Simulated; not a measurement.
**Al2HgSe4, a database entry at a rescaled volume**

```
CELL_PARAMETERS angstrom
0.00000 5.79630 0.00000
5.79630 0.00000 0.00000
2.89815 2.89815 -5.45307
ATOMIC_POSITIONS crystal
Al 0.75000 0.25000 0.50000
Hg 0.00000 0.00000 0.00000
Se 0.40300 0.41300 0.72400
Se 0.58700 0.12700 0.27600
Se 0.87300 0.86300 0.72400
Se 0.13700 0.59700 0.27600
Al 0.50000 0.50000 0.00000
```

Level: r2SCAN, no spin polarisation; 500 eV; 5×5×5 Γ-centred mesh; fermi-dirac occupations (width 0.1 eV); the program, fixed geometry.

Question: What is the character of the valence top and the conduction bottom?

Answer: Within 0.7 eV of the edges, the states project mainly on Se p (90 %) below the gap and on Hg s (39 %) and Se p (32 %) above it.

Question: Which atom feels the largest force, and which way?

Answer: The largest is on Se5 (and as large on other atoms): 0.20 eV/Å, components (0.10, -0.17, 0.01). It makes 79° with the line to a nearest neighbour, Al7 at 2.41 Å.

Question: Give the Bader charges.

Answer: Bader charges in e: Al +2.20, Hg +0.44, Se -1.21. In the mean Al gives up most and Se takes most.

Question: What is the band gap?

Answer: The gap is 1.92 eV, direct at the points sampled.

Question: What is the formation energy?

Answer: -0.83 eV an atom against the elements' usual phases (free molecules for gases, crystals otherwise, with no correction for O₂ or N₂), so it is bound against them; other compounds may still compete. Relaxing would lower it.

Question: What does the stress say?

Answer: The pressure is -0.7 GPa (compression positive), so with the atoms held at these fractions the cell would first shrink.

Origin: a database entry at a rescaled volume. Caveats: no spin-orbit coupling, which can shift this gap by tenths of an eV.

Cost: the run behind this (7 atoms in its input) needed 2 min of wall time on one thread (processor not recorded). The program was a development build.
